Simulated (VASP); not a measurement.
Runs of VASP 6.6.1 on TaSe2. Symmetry: P-3m1, No. 164, trigonal system. Conventional cell: a = 3.510 Å, b = 3.510 Å, c = 6.600 Å, α = 90.00°, β = 90.00°, γ = 120.00°. Ta (site symmetry -3m) has 6 Se at 2.60 Å as nearest neighbours. Se (site symmetry 3m) has 3 Ta at 2.60 Å as nearest neighbours. The cell is a database's computed one.

```tsv
task	potentials or basis	cell	cutoff (eV)	smearing	gap on the mesh (eV)	pressure (GPa)	relaxed volume (Å³/atom)	largest force (eV/Å)
band structure	VASP PAW PBE potentials, release 54 (Ta_pv, Se)	as given	520	fermi-dirac 0.05 eV	-	1.4	-	0.33
band structure	VASP PAW PBE potentials, release 54 (Ta, Se)	as given	500	fermi-dirac 0.05 eV	-	0.9	-	(b)
single point	VASP PAW PBE potentials, release 64 (Ta_pv, Se)	as given	520	gaussian 0.029 eV	none	1.4	-	(a)
relaxation of cell and atoms	VASP PAW PBE potentials, release 54 (Ta_pv, Se)	relaxed	600	fermi-dirac 0.05 eV	none	0.0	24.18	0.01
relaxation of cell and atoms	VASP PAW PBE potentials, release 54 (Ta, Se)	relaxed	580	fermi-dirac 0.05 eV	none	0.0	24.03	0.01
```

Alike in all rows: level PBE; no spin polarisation; k mesh 9 × 9 × 4.

Problem. Estimate the missing entries.

Solution. (a) 0.34; (b) 0.27.

Caveats: this functional lacks dispersion, which binds the layers, so the pressure and a relaxed spacing across them are unreliable; spin-orbit coupling is left out, which moves the levels of the heavy elements (some runs).

A k mesh can miss the band edges, and the runs leave out spin-orbit coupling on Se, Ta.

A gap of «none» marks a metal or a gap under the smearing width.

The runs don't all hold the same shells in valence.

Wall-clock times with 3 atoms in the input: PBE single point, 33 s; PBE band structure (2 runs), 62 to 69 s each; PBE cell relaxation (2 runs), 3.8 to 5.5 min each. They ran on one MPI rank of AMD EPYC 9R45 (Zen 5). Launch command: `mpirun -np 1 vasp_std > vasp.out`. This isn't a like-for-like benchmark. The hosts were shared with other jobs, which can slow a run.
